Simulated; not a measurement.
The system is NiO2.

```
Ni O
1.0
     2.43770   -1.40705    0.00000
     2.43770    1.40705    0.00000
    -1.60732    0.00000    4.52531
Ni O
1 2
Direct
  0.00000 0.00000 0.00000
  0.26200 0.26200 0.76900
  0.73800 0.73800 0.23100
```

Base run:

| Property | Result |
| --- | --- |
| Program | unnamed code |
| Functional | PBEsol |
| Potentials or basis | built-in PAW |
| Cutoff | 420 eV |
| Density cutoff | 1680 eV |
| k mesh | 11 × 11 × 6 |
| Occupations | fermi-dirac, width 0.05 eV |
| Spin | collinear spin, ferromagnetic start |
| Starting moments | [1.0, 0.0, 0.0] μB |
| Hubbard terms | Ni d U = 6 eV |

Its results: band gap on the k mesh 0.30 eV, indirect (least direct gap 0.74 eV); pressure -14.5 GPa; net moment 0.00 μB per cell; largest force 1.817 eV/Å.

After a change of settings the same cell gave: band gap on the k mesh 1.02 eV, indirect (least direct gap 1.36 eV); pressure -16.6 GPa; net moment 0.00 μB per cell; largest force 1.963 eV/Å. Which change was it?
A. hubbard terms from Ni d U = 6 eV to none; hubbard projectors from ortho-atomic (the default) to none
B. functional from PBEsol to LDA; hubbard terms from Ni d U = 6 eV to none; hubbard projectors from ortho-atomic (the default) to none
C. hubbard terms from Ni d U = 6 eV to Ni d U = 5 eV
D. functional from PBEsol to r2SCAN; cutoff from 420 eV to 500 eV; density cutoff from 1680 eV to 2000 eV; hubbard terms from Ni d U = 6 eV to none; hubbard projectors from ortho-atomic (the default) to none

C.

Caveats: the magnetic or orbital state may not be the lowest; the PAW data sets come from PBE, with cores solved anew for the run's functional, which leaves a small shift of forces and pressure; forces of over 1 eV/Å show positions far from the minimum, so gaps and moduli don't describe the material at rest.

Not every run made on this cell is shown here.

Wall-clock times with 3 atoms in the input: LDA band structure, 22 s on one thread; r2SCAN band structure, 31 s on 2 threads; PBEsol band structure, 41 s on 2 threads; PBEsol+U band structure (7 runs), 53 s to 5.7 min each on 2 threads. They ran on various AMD EPYC and Intel Xeon processors. Launch command of the longest: `dft run input.yaml --threads 2 --pin off --max-ram 5632MiB --backend cpu --events-out ev --progress --plain --runs-dir out`. Each time covers all that its run computed. The hosts were shared with other jobs. The program was a development build.
